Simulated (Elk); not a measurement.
SnTe under changes of volume

One of the cells (47.091 Å³/atom); the others are scaled copies at fixed shape and fractional positions:

```xyz
2
Lattice="0.0000 3.6111 3.6111 3.6111 0.0000 3.6111 3.6111 3.6111 0.0000" Properties=species:S:1:pos:R:3 pbc="T T T"
Te    1.8056    1.8056    1.8056
Sn    0.0000    0.0000    0.0000
```

Measurements of this composition are mostly on another form, of space group No. 225.

* Program: Elk 11.2.3 (patched build)
* Functional: LDA
* Potentials or basis: APW+lo converged
* rgkmax: 10
* k mesh: 7 × 7 × 7
* Occupations: fermi-dirac, width 0.05 eV
* Spin: no spin polarisation

```csv
volume (Å³/atom),energy over the lowest point (meV/atom),gap on the mesh (eV)
44.265,0.00,0.12
45.207,?,?
46.149,14.87,0.22
47.091,26.30,0.26
48.033,40.25,0.30
48.974,56.28,0.34
49.916,74.24,0.38
```

What does the run at 45.207 Å³/atom give?

Energy over the lowest point 6.01 meV/atom; gap on the mesh 0.17 eV.

Worked out: A Birch-Murnaghan fit of order 3 (a polynomial in V^(-2/3)) to the other rows has its minimum at 43.06 Å³/atom, just outside them, with B0 = V·E''(V) = 29 GPa and B' = 3.6. It gives 5.97 meV/atom at 45.207 Å³/atom, against the run's 6.01. A straight line through the other rows of the gap, of slope 2.14 eV per unit of ln V, gives 0.17 eV, against the run's 0.17.

Energies are extrapolated to zero smearing.

Caveats: spin-orbit coupling is left out, which moves the levels of the heavy elements; an odd mesh through Γ misses points on the zone boundary, where band edges often lie; some core charge leaks from the spheres.

Time and hardware: 7 timed runs behind this (LDA equation of state; inputs of 2 atoms) needed 2.8 to 3.5 min of wall time each (median 3.1 min), on 2 threads of Arm Neoverse V1. Launch command: `OMP_NUM_THREADS=2 elk`. The hosts were shared, so the times are rough.
